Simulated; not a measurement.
## KLiB₂H₈, one structure, two calculations

Cell: a Materials Project structure (computed, not necessarily an observed phase), atoms as given.

Space group Pnma (No. 62); a = 7.8974, b = 4.4054, c = 14.0926 Å.

```
site  Wyckoff  site symmetry       x       y       z
   K       4c            .m.  0.3402  0.2500  0.1292
  Li       4c            .m.  0.1883  0.2500  0.8624
  B9       4c            .m.  0.2460  0.2500  0.4531
 B13       4c            .m.  0.9294  0.2500  0.7624
 H17       8d              1  0.3344  0.4739  0.4696
 H25       4c            .m.  0.1974  0.2500  0.3708
 H29       4c            .m.  0.1228  0.2500  0.5066
 H33       8d              1  0.9901  0.4803  0.7977
 H41       4c            .m.  0.7766  0.2500  0.7766
 H45       4c            .m.  0.9550  0.2500  0.6763
```

One atom of each set is listed.

First run. The numbers come from a DFT calculation (PBE, plane waves and PAW, scalar-relativistic, 420 eV cutoff, Γ-centred 4×6×2 k-points, Fermi–Dirac smearing 0.02 eV).

| site | V_zz (10²¹ V/m²) | η |
| --- | --- | --- |
| K | -0.30 | 0.82 |
| Li | 0.033 | 0.21 |
| B9 | -0.15 | 1.00 |
| B13 | -0.14 | 0.35 |
| H17 | 1.73 | 0.11 |
| H25 | 1.79 | 0.01 |
| H29 | 1.75 | 0.00 |
| H33 | 1.71 | 0.07 |
| H41 | 1.77 | 0.05 |
| H45 | 1.72 | 0.06 |

Second run. The same atoms and settings, except that the gradients are read without the response of the frozen cores to their surroundings (frozen_core: stored), which the first run includes.

Question: What does the second run give?

Answer: 

```json
{"site": "K", "V_zz": "-0.30", "η": "0.77", "change of V_zz": "0.00"}
{"site": "Li", "V_zz": "0.033", "η": "0.21", "change of V_zz": "0.00"}
{"site": "B9", "V_zz": "0.15", "η": "0.98", "change of V_zz": "–"}
{"site": "B13", "V_zz": "-0.15", "η": "0.38", "change of V_zz": "-0.01"}
{"site": "H17", "V_zz": "1.73", "η": "0.11", "change of V_zz": "0.00"}
{"site": "H25", "V_zz": "1.79", "η": "0.01", "change of V_zz": "0.00"}
{"site": "H29", "V_zz": "1.75", "η": "0.00", "change of V_zz": "0.00"}
{"site": "H33", "V_zz": "1.71", "η": "0.07", "change of V_zz": "0.00"}
{"site": "H41", "V_zz": "1.77", "η": "0.05", "change of V_zz": "0.00"}
{"site": "H45", "V_zz": "1.72", "η": "0.06", "change of V_zz": "0.00"}
```

No V_zz moves by more than 0.01. On B9 the largest principal value lies along another axis in the second run, so the two V_zz can't be compared directly.

The lattice is static: at room temperature BH₄ may turn and average the couplings of its hydrogen.

Of two timed runs behind this (inputs of 48 atoms), the shorter needed 64 s of wall time and the longer 66 s, on one thread of AMD EPYC 9R14 (Zen 4). Launch command: `dft run input.yaml --threads 1 --pin off --max-ram 2560MiB --backend cpu --events-out ev --progress --plain --runs-dir out`. The hosts were shared, and the program was a development build.
